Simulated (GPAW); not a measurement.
Runs of GPAW 26.7.0 on ZrN. Symmetry: Fm-3m, No. 225, cubic system. Conventional cell: a = 4.600 Å, b = 4.600 Å, c = 4.600 Å, α = 90.00°, β = 90.00°, γ = 90.00°. Zr (site symmetry m-3m) is surrounded by 6 N at 2.30 Å. N (site symmetry m-3m) has 6 Zr at 2.30 Å as nearest neighbours. 

| level | potentials or basis | cell | optimizer | fmax | max steps | target pressure | gap on the mesh (eV) | pressure (GPa) | relaxed volume (Å³/atom) |
| --- | --- | --- | --- | --- | --- | --- | --- | --- | --- |
| PBEsol+D4 | PAW data sets generated in the run's folder for this functional, pw | relaxed to 5 GPa | LBFGS | 0.02 eV/Å | 100 | 5 GPa | none | 5.0 | - |
| RPBE+D4 | the program's PAW data sets (release 1.2.1) made for this functional, pw | relaxed | BFGS | 0.05 eV/Å | 100 | - | none | 0.2 | 11.76 |
| PBEsol+D3(BJ) | PAW data sets generated in the run's folder for this functional, pw | relaxed | BFGS | 0.02 eV/Å | 60 | - | none | 0.0 | 11.45 |
| revPBE+D3(BJ) | the program's PAW data sets (release 1.2.1) made for this functional, pw | relaxed | FIRE | 0.02 eV/Å | 60 | - | none | 0.3 | 11.63 |
| RPBE+D3(BJ) | the program's PAW data sets (release 1.2.1) made for this functional, pw | relaxed | BFGS | 0.01 eV/Å | 100 | - | none | 0.0 | (a) |

Alike in all rows: task relaxation of cell and atoms; no spin polarisation; k mesh 10 × 10 × 10; cutoff (eV) 800; smearing fermi-dirac 0.05 eV.

Problem. Fill in the values left out.

Solution. (a) 10.63.

Caveats: the real-space grid changes only in steps as the cell moves; pairwise dispersion overbinds metals, which lowers pressure and volume; the volume moved by -13 % from the deposited cell, more than functionals usually miss (some runs).

A k mesh can miss the band edges, and the runs leave out spin-orbit coupling on Zr.

A gap of «none» marks a metal or a gap under the smearing width.

Runs at the PBE level aren't shown here.

Wall-clock times with 2 atoms in the input: PBEsol+D3(BJ) cell relaxation, 80 s; RPBE+D3(BJ) cell relaxation, 92 s; RPBE+D4 cell relaxation, 2.1 min; revPBE+D3(BJ) cell relaxation, 2.5 min; PBEsol+D4 cell relaxation, 2.8 min. They ran on one thread of Arm Neoverse V2. This isn't a like-for-like benchmark. The hosts were shared with other jobs.
